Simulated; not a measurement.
What is wrong with this input? (AlNi3)

The input below was meant for crystalline AlNi3, with PBEsol, plane waves and PAW.

```yaml
crystal:
  lattice:
    - [0.0, 2.8018887551, 2.8018887551]
    - [2.8018887551, 0.0, 2.8018887551]
    - [2.8018887551, 2.8018887551, 0.0]
  atoms:
    - { symbol: Al, position: [0.5, 0.5, 0.5] }
    - { symbol: Ni, position: [0.25, 0.25, 0.25] }
    - { symbol: Ni, position: [0.0, 0.0, 0.0] }
    - { symbol: Ni, position: [0.75, 0.75, 0.75] }
basis:
  ecutwfc: 420
kpoints:
  mp_grid: { grid: [14, 14, 14] }
hamiltonian:
  xc: pbesol
scf:
  occupations: { method: gaussian, width: 0.1 }
  max_iter: 1
output:
  forces: true
  stress: true
  eigenvalues: true
```

Command:

```bash
dft run input.yaml --threads 1 --pin off --max-ram 2560MiB --backend cpu --events-out ev --progress --plain --runs-dir out
```

Output, shortened (HF is the Harris–Foulkes energy, dr2 the density residual in eV):

```text
Pseudopotential: Al, paw, valence charge 3, recommended cutoff 420 eV (normal)
Pseudopotential: Ni, paw, valence charge 18, recommended cutoff 420 eV (normal)
Crystal: 4 atoms, lattice volume = 43.993 Å³
Basis set: ecut = 420 eV, 869 PW (Γ), exchange–correlation on 54×54×54 points (8 copies of the dense FFT grid, shifted against one another)
Bands: 35, of which v1, the nominal top of the filled ones, is band 29 counted from 1 (28 counted from 0)
Symmetry: 48 space group operations
Space group: Fm-3m (ITA 225), of the structure as read, at distance tolerance 3.5e-5 Å
k-points: 104 of 2744
PAW frozen core: Al, regenerated for the run's functional, and the local potential with it (the file was generated under x = pbe(κ = 0.804, μ = 0.2195), c = pbe(β = 0.0667))
PAW frozen core: Ni, regenerated for the run's functional, and the local potential with it (the file was generated under x = pbe(κ = 0.804, μ = 0.2195), c = pbe(β = 0.0667))
Initial density: superposition of atomic densities, corrected by the library's trained network
SCF iter   1: HF=-17941.036409 eV  Δρ=2.95e-2  dr2=2.51e-1
Error: did not converge after 1 iterations: dr2 = 2.51e-1 (threshold 1.00e-7), under the density mixer `msr1`, which `scf.mixing.algorithm: auto` chose by the deck's other keys (type `scf.mixing.algorithm: msr1` to keep it); raise `scf.max_iter`, which need not help a stalled SCF …
```

Question: Why did this happen?

Answer: The fault is too few SCF iterations allowed. The limit came before the density residual met its threshold. The cure is a higher or no limit.

The change to the input:

```diff
 scf:
-  max_iter: 1
```

With the mended input the run converges and gives a pressure of -0.74 GPa, no gap.

Time of the mended run: 8.9 s on 1 thread of Intel(R) Xeon(R) Processor @ 2.70GHz, with other jobs on the host, peak memory 0.43 GiB.